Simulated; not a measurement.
**How much do the gradients of PbSeO₄ depend on the method?**

Cell: an entry of the Crystallography Open Database (COD), ions relaxed with PBE at fixed cell.

```yaml
crystal:
  lattice:
    - [6.95400, 0.00000, 0.00000]
    - [0.00000, 7.40700, 0.00000]
    - [-5.32767, 0.00000, 6.96669]
  atoms:
    - { symbol: Pb, position: [0.18338, 0.14983, 0.78144] }
    - { symbol: Pb, position: [0.81662, 0.64983, 0.71856] }
    - { symbol: Pb, position: [0.81662, 0.85017, 0.21856] }
    - { symbol: Pb, position: [0.18338, 0.35017, 0.28144] }
    - { symbol: Se, position: [0.68476, 0.16437, 0.80394] }
    - { symbol: Se, position: [0.31524, 0.66437, 0.69606] }
    - { symbol: Se, position: [0.31524, 0.83563, 0.19606] }
    - { symbol: Se, position: [0.68476, 0.33563, 0.30394] }
    - { symbol: O, position: [0.81127, 0.00328, 0.76025] }
    - { symbol: O, position: [0.18873, 0.50328, 0.73975] }
    - { symbol: O, position: [0.18873, 0.99672, 0.23975] }
    - { symbol: O, position: [0.81127, 0.49672, 0.26025] }
    - { symbol: O, position: [0.86849, 0.34351, 0.88233] }
    - { symbol: O, position: [0.13151, 0.84351, 0.61767] }
    - { symbol: O, position: [0.13151, 0.65649, 0.11767] }
    - { symbol: O, position: [0.86849, 0.15649, 0.38233] }
    - { symbol: O, position: [0.65636, 0.11035, 0.97524] }
    - { symbol: O, position: [0.34364, 0.61035, 0.52476] }
    - { symbol: O, position: [0.34364, 0.88965, 0.02476] }
    - { symbol: O, position: [0.65636, 0.38965, 0.47524] }
    - { symbol: O, position: [0.40072, 0.20746, 0.61623] }
    - { symbol: O, position: [0.59928, 0.70746, 0.88377] }
    - { symbol: O, position: [0.59928, 0.79254, 0.38377] }
    - { symbol: O, position: [0.40072, 0.29254, 0.11623] }
```

Sites (sets of like atoms) are named by element and the number of their first atom in this list.

First run. The numbers come from a DFT calculation (PBE, plane waves and PAW, scalar-relativistic, 420 eV cutoff, Γ-centred 5×4×4 k-points, Fermi–Dirac smearing 0.02 eV).

```tsv
site	atom	V_zz (10²¹ V/m²)	η
Pb	1	4.35	0.33
Se	5	-1.19	1.00
O9	9	17.49	0.14
O13	13	16.90	0.20
O17	17	16.62	0.14
O21	21	17.31	0.17
```

Second run. The same atoms and settings, except that the functional is r2SCAN and the cutoff is 500 eV.

(1) Given the first result, estimate the second.

Results:

(1) 

```json
{"site": "Pb", "atom": "1", "V_zz": "3.99", "η": "0.28", "change of V_zz": "-0.36"}
{"site": "Se", "atom": "5", "V_zz": "-1.43", "η": "0.91", "change of V_zz": "-0.24"}
{"site": "O9", "atom": "9", "V_zz": "18.11", "η": "0.12", "change of V_zz": "+0.62"}
{"site": "O13", "atom": "13", "V_zz": "17.56", "η": "0.18", "change of V_zz": "+0.66"}
{"site": "O17", "atom": "17", "V_zz": "17.24", "η": "0.12", "change of V_zz": "+0.62"}
{"site": "O21", "atom": "21", "V_zz": "17.95", "η": "0.14", "change of V_zz": "+0.64"}
```

The largest change of V_zz is on O13, from 16.90 to 17.56. In per cent, |V_zz| changes by -8 on Pb, +20 on Se, +4 on O (all sites that start above 0.5).

Spin–orbit coupling is left out, which by the program's warning shifts gradients at and beside heavy atoms such as Pb by some per cent, and by up to a factor of two.
For the second run: The largest force is 0.7 eV/Å, so the atoms aren't at the calculated equilibrium and relaxing them would move these values.

Cost: of two timed runs behind this (inputs of 24 atoms), the shorter took 84 s of wall time and the longer 1.7 min, on 4 threads of Arm Neoverse V2. Launch command: `dft run input.yaml --threads 4 --pin off --max-ram 8192MiB --backend cpu --events-out ev --progress --plain --runs-dir out`. The hosts were shared with other jobs. The program was a development build.
